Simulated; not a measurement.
**Field gradients of MgIn₂S₄ from run to run**

Cell of run 1: a COD entry, taken as it stands.

Space group Fd-3m:1 (No. 227); a = 10.6870 Å.

```
site  Wyckoff  site symmetry       x       y       z
  Mg       8b           -43m  0.0000  0.0000  0.5000
  In      16c           .-3m  0.6250  0.6250  0.1250
   S      32e            .3m  0.3840  0.3840  0.8840
```

One atom of each set is listed; the run and its k-mesh use a cell of 14 atoms with edges of 7.56, 7.56, 7.56 Å.

Relaxed positions (PBE, cell held):

Mg (0.0000, 0.0000, 0.5000)
In (0.6250, 0.6250, 0.1250)
S (0.3812, 0.3812, 0.8812)

All runs are DFT with the program (plane waves and PAW, scalar-relativistic unless spin–orbit coupling is named, Γ-centred meshes, Fermi–Dirac smearing where given) in this cell.

Run 1: PBE, atoms as given; 420 eV, 5×5×5 k-points, smearing 0.02 eV.
Run 2: PBE, atoms relaxed; 420 eV, 5×5×5 k-points, smearing 0.02 eV.
Run 3: r2SCAN, at the relaxed atoms; 500 eV, 5×5×5 k-points, smearing 0.02 eV.

| run | In V_zz (η) | S V_zz (η) |
| --- | --- | --- |
| 1 | -1.64 (0.00) | -0.35 (0.00) |
| 2 | ? | ? |
| 3 | -0.62 (0.00) | -0.23 (0.00) |

V_zz in 10²¹ V/m²; 2 of the 3 sets of like atoms are followed.

**Question.** Estimate the row of run 2.

**Answer.** In: -0.72 (0.00); S: -0.055 (0.00). It lies nearest to run 3, from whose tensors on these sites it differs by 0.17 at most (largest principal value of the difference, on S). Taken one at a time, the positions of the atoms (as given or relaxed) move the tensors on these sites by up to 0.93 (largest principal value of the change, on In), the functional (r2SCAN with its higher cutoff) by 0.17 (S).

Without spin–orbit coupling (the program notes it for In) the gradients can shift by some per cent, and by up to a factor of two, as the program warns. In run 1 the atoms aren't at the calculated equilibrium (largest force 0.78 eV/Å). The cell isn't the equilibrium one in run 1 (calculated pressure 5 GPa), and the entry's cell may itself be off.

Time and hardware: 3 timed runs behind this (inputs of 14 atoms) needed 12 to 34 s of wall time each, on one thread of Intel Xeon 6975P-C (Granite Rapids). Launch command: `dft run input.yaml --threads 1 --pin off --max-ram 2560MiB --backend cpu --events-out ev --progress --plain --runs-dir out`. The hosts were shared, and the program was a development build.
